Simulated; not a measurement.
A plane-wave DFT run (scalar-relativistic PAW potentials unless the input names others): input and command.

```yaml
crystal:
  lattice:
    - [0.0, 2.9997780838, 2.9997780838]
    - [2.9997780838, 0.0, 2.9997780838]
    - [2.9997780838, 2.9997780838, 0.0]
  atoms:
    - { symbol: Al, position: [0.25, 0.25, 0.25] }
    - { symbol: Al, position: [0.75, 0.75, 0.75] }
    - { symbol: Au, position: [0.0, 0.0, 0.0] }
basis:
  ecutwfc: 420
kpoints:
  mp_grid: { grid: [12, 12, 12] }
hamiltonian:
  xc: pbe
scf:
  occupations: { method: gaussian, width: 0.1 }
  convergence: { dr2_threshold: 1.0e-14 }
  max_iter: 50
output:
  forces: true
  eigenvalues: true
  stress: true
```

```bash
dft run input.yaml --threads 1 --pin off --max-ram 2560MiB --backend cpu --events-out ev --progress --plain --runs-dir out
```

Abridged log:
```
Basis set: ecut = 420 eV, 1067 PW (Γ), exchange–correlation on 60×60×60 points (8 copies of the dense FFT grid, shifted against one another)
Bands: 17, of which v1, the nominal top of the filled ones, is band 13 counted from 1 (12 counted from 0)
Symmetry: 48 space group operations
k-points: 72 of 1728
SCF iter   1: F=—  HF=-14225.619100 eV  |F-HF|=—  |Δ(HF+E_count)|=         —  Δρ=2.36e-3  dr2=2.65e-3  ethr=1.77e-3  ⟨swp⟩=5.2  Hψ=6146  notcnv=0
SCF iter   2: F=—  HF=-14225.619678 eV  |F-HF|=—  |Δ(HF+E_count)|=   5.78e-4  Δρ=1.16e-3  dr2=7.47e-4  ethr=1.06e-5  ⟨swp⟩=2.2  Hψ=2261  notcnv=0
SCF iter   3: F=—  HF=-14225.620038 eV  |F-HF|=—  |Δ(HF+E_count)|=   3.60e-4  Δρ=5.84e-4  dr2=2.48e-4  ethr=2.99e-6  ⟨swp⟩=1.2  Hψ=1205  notcnv=0
SCF iter   4: F=—  HF=-14225.620193 eV  |F-HF|=—  |Δ(HF+E_count)|=   1.55e-4  Δρ=1.31e-4  dr2=1.61e-5  ethr=9.90e-7  ⟨swp⟩=2.0  Hψ=1706  notcnv=0
SCF iter   5: F=—  HF=-14225.620161 eV  |F-HF|=—  |Δ(HF+E_count)|=   3.25e-5  Δρ=4.55e-5  dr2=2.16e-6  ethr=6.45e-8  ⟨swp⟩=2.0  Hψ=1725  notcnv=0
SCF iter   6: F=—  HF=-14225.620159 eV  |F-HF|=—  |Δ(HF+E_count)|=   1.60e-6  Δρ=1.02e-5  dr2=5.26e-8  ethr=8.62e-9  ⟨swp⟩=2.0  Hψ=1754  notcnv=0
SCF iter   7: F=—  HF=-14225.620159 eV  |F-HF|=—  |Δ(HF+E_count)|=   2.82e-9  Δρ=1.18e-6  dr2=5.30e-10  ethr=2.10e-10  ⟨swp⟩=2.5  Hψ=1831  notcnv=0
SCF iter   8: F=—  HF=-14225.620159 eV  |F-HF|=—  |Δ(HF+E_count)|=  4.00e-10  Δρ=3.30e-7  dr2=5.46e-11  ethr=2.12e-12  ⟨swp⟩=2.2  Hψ=1852  notcnv=0
SCF iter   9: F=—  HF=-14225.620159 eV  |F-HF|=—  |Δ(HF+E_count)|=  1.09e-11  Δρ=3.38e-8  dr2=4.52e-13  ethr=2.18e-13 (applied; sched 1.00e-12)  ⟨swp⟩=2.0  Hψ=1766  notcnv=0  defer=1
SCF iter  10: F=—  HF=-14225.620159 eV  |F-HF|=—  |Δ(HF+E_count)|=  9.09e-12  Δρ=8.32e-9  dr2=2.95e-14  ethr=1.81e-15 (applied; sched 1.00e-12)  ⟨swp⟩=2.0  Hψ=2033  notcnv=0  defer=30
SCF iter  11: F=-14225.620159 eV  HF=-14225.620159 eV  |F-HF|=0.00e0  |Δ(HF+E_count)|=  1.27e-11  Δρ=2.45e-9  dr2=2.73e-15  ethr=1.00e-12  ⟨swp⟩=4.8  Hψ=4107  notcnv=0
SCF 1 converged in 11 iterations: F = -14225.620159 eV  dr2 = 2.73e-15
SCF converged after 11 iterations
Free energy (F): -14225.620159 eV
Harris-Foulkes:  -14225.620159 eV  (|F-HF|=0.00e0)
Internal energy: -14225.615392 eV  (E = F + TS)
E sigma→0 (E₀):  -14225.617776 eV
Entropy (-TS):   -0.004767 eV (-1.589 meV/atom)
Fermi energy:    11.284170 eV
--- Forces (eV/Å), atoms counted from 1 ---
  atom   1  Al     0.00000000     0.00000000     0.00000000
  atom   2  Al     0.00000000     0.00000000     0.00000000
  atom   3  Au     0.00000000     0.00000000     0.00000000
--- Stress (GPa, compression-positive) ---
        3.442768       0.000000       0.000000
        0.000000       3.442768       0.000000
        0.000000       0.000000       3.442768
  P = ⅓ Tr σ = 3.4428 GPa (34.428 kbar)
```

One setting here is needlessly strict: a threshold far tighter than needed (scf.convergence.dr2_threshold: not typed → 1e-14). It leaves the result as it was and can only cost iterations: the run converged in 11 SCF iterations (reference: 6) with an energy at zero smearing within 0.01 meV/atom of the reference's, pressure 3.44 GPa, largest force 0.000 eV/Å, no gap on the mesh. A reference run from the same start on usual settings converged with pressure 3.44 GPa, largest force 0.000 eV/Å, no gap on the mesh.

It took 4.6 s on 1 thread of Intel(R) Xeon(R) Platinum 8375C CPU @ 2.90GHz (Ice Lake), on a shared host, peak memory 0.39 GiB.